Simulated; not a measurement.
BiTeBr:

```xyz
3
Lattice="4.3096 0.0000 0.0000 -2.1548 3.7322 0.0000 0.0000 0.0000 6.8078" Properties=species:S:1:pos:R:3 pbc="T T T"
Bi    0.0000    0.0000    0.0419
Te    0.0000    2.4882    1.7764
Br    2.1548    1.2441    4.9896
```

The cell is a database's computed one.

Base run:

```yaml
Program: an electronic-structure code
Functional: PBEsol
Potentials_or_basis: all-electron LAPW, non-relativistic
Cutoff: 193 eV
Density_cutoff: 772 eV
Basis_error_allowed: 0.002 eV/atom
k_mesh: 7 × 7 × 4
Occupations: fermi-dirac, width 0.05 eV
Spin: no spin polarisation
```

Its results: pressure 0.9 GPa; largest force 0.386 eV/Å.

After a change of settings the same cell gave: pressure -1.0 GPa; largest force 0.087 eV/Å. Which change was it?
A. functional from PBEsol to r2SCAN; potentials or basis from all-electron LAPW, non-relativistic to all-electron LAPW, scalar-relativistic
B. functional from PBEsol to LDA; potentials or basis from all-electron LAPW, non-relativistic to all-electron LAPW, scalar-relativistic
C. potentials or basis from all-electron LAPW, non-relativistic to all-electron LAPW, scalar-relativistic; k mesh from 7 × 7 × 4 to 5 × 5 × 3

C.

Caveats: this functional lacks dispersion, which binds the layers, so the pressure and a relaxed spacing across them are unreliable; relativity is left out, which matters for the heavier elements (some runs).

Not every run made on this cell is shown here.

Wall time of the runs with 3 atoms in the input: LDA band structure, 27 s; PBEsol single point, 32 s; r2SCAN band structure, 32 s; PBEsol band structure (5 runs), 10 to 43 s each. They ran on 2 threads of various Arm Neoverse and Intel Xeon processors. The times give a sense of scale, and aren't a controlled comparison. The hosts were shared, so the times are rough. The program was a development build.
